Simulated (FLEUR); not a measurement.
HfTc:

```xyz
2
Lattice="3.2700 0.0000 0.0000 0.0000 3.2700 0.0000 0.0000 0.0000 3.2700" Properties=species:S:1:pos:R:3 pbc="T T T"
Hf    0.0000    0.0000    0.0000
Tc    1.6350    1.6350    1.6350
```

| Property | Result |
| --- | --- |
| Program | FLEUR MaX-R8.1 (patched build s14) |
| Task | single point |
| Functional | PBE |
| Potentials or basis | all-electron |
| Basis | FLAPW |
| Kmax | 3.8 1/bohr |
| k mesh | 8 × 8 × 8 |
| Occupations | fermi-dirac, width 0.05 eV |
| Spin | no spin polarisation |
| Gmax | 11.8 1/bohr |
| Muffin-tin radii | Hf 2.46, Tc 2.34 bohr |
| lmax | Hf 10, Tc 10 |
| Local orbitals a species | Hf 4, Tc 5 |
| Max iterations | 60 |
| Mixing factor | 0.05 |
| Mixer | Anderson |
| Mixer history | 15 |
| Density convergence | 1e-05 me/bohr^3 |

On this cell: largest force zero by symmetry; band gap on the k mesh none (metal or under the smearing width).

The same run follows on a disturbed copy (atoms moved at random, drawn with an rms of 0.05 Å):

```
Hf Tc
1.0
     3.27000    0.00000    0.00000
     0.00000    3.27000    0.00000
     0.00000    0.00000    3.27000
Hf Tc
1 1
Direct
  0.99448 0.00564 0.00311
  0.50276 0.50447 0.49722
```

Question: What does the disturbed cell give?

Answer: The energy (extrapolated to zero smearing) moves by +2.2 meV/atom; largest force 0.256 eV/Å; band gap on the k mesh none (metal or under the smearing width).

Forces in eV/Å, atoms in the order of the input:
```
Hf   0.207 -0.029 -0.148
Tc  -0.207  0.029  0.148
```

Of two timed runs behind this (PBE single point; inputs of 2 atoms), the shorter needed 76 s of wall time and the longer 17 min, on one thread of Intel Xeon Platinum 8259CL (Skylake/Cascade Lake). Launch command: `inpgen -f crystal.txt -profile fastHighL; fleur`. The hosts were shared with other jobs, which can slow a run.
